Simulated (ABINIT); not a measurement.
TiS2:

```
Ti S
1.0
     3.41200    0.00000    0.00000
    -1.70600    2.95488    0.00000
     0.00000    0.00000    5.69500
Ti S
1 2
Direct
  0.00000 0.00000 0.00000
  0.66667 0.33333 0.75000
  0.33333 0.66667 0.25000
```

| Item | Value |
| --- | --- |
| Program | ABINIT 10.8.3 (patched build) |
| Task | relaxation of cell and atoms |
| Functional | LDA |
| Potentials or basis | JTH PAW LDA v2.0 |
| Cutoff | 544 eV |
| k mesh | 9 × 9 × 5 |
| Occupations | fermi-dirac, width 0.05 eV |
| Spin | no spin polarisation |

At the start: pressure -6.1 GPa; volume 19.14 Å³/atom.

Problem. Where does the relaxation end?

Solution. Over 11 steps the energy falls by 29.2 meV/atom and the volume is 17.26 Å³/atom (-9.8 %); space group P-3m1 (No. 164, to 0.05 Å).

The path:
```tsv
step	energy change (eV)	largest force (eV/Å)	pressure (GPa)	volume (Å³)
1	0.0000	0.4110	-6.10	57.42
2	-0.0371	0.1627	-4.15	56.35
3	-0.0654	0.3209	-0.02	54.30
4	-0.0675	0.2834	-0.14	54.25
5	-0.0772	0.0343	-0.22	53.33
6	-0.0777	0.0521	-0.17	53.32
7	-0.0813	0.1314	0.11	52.97
8	-0.0850	0.1588	0.37	52.27
9	-0.0866	0.0876	0.33	51.76
10	-0.0875	0.0180	0.03	51.78
11	-0.0876	0.0012	-0.01	51.77
```

Final structure:
```
CELL_PARAMETERS angstrom
3.31457 0.00000 0.00000
-1.65728 2.87050 0.00000
0.00000 0.00000 5.44120
ATOMIC_POSITIONS crystal
Ti 0.00000 0.00000 0.00000
S 0.66667 0.33333 0.73820
S 0.33333 0.66667 0.26180
```

Cost: the LDA cell relaxation behind this (3 atoms in its input) took 10 min (wall time) on one thread of Arm Neoverse V1. Command: `abinit run.abi > log 2>&1`. The host was shared with other jobs, which can slow a run.
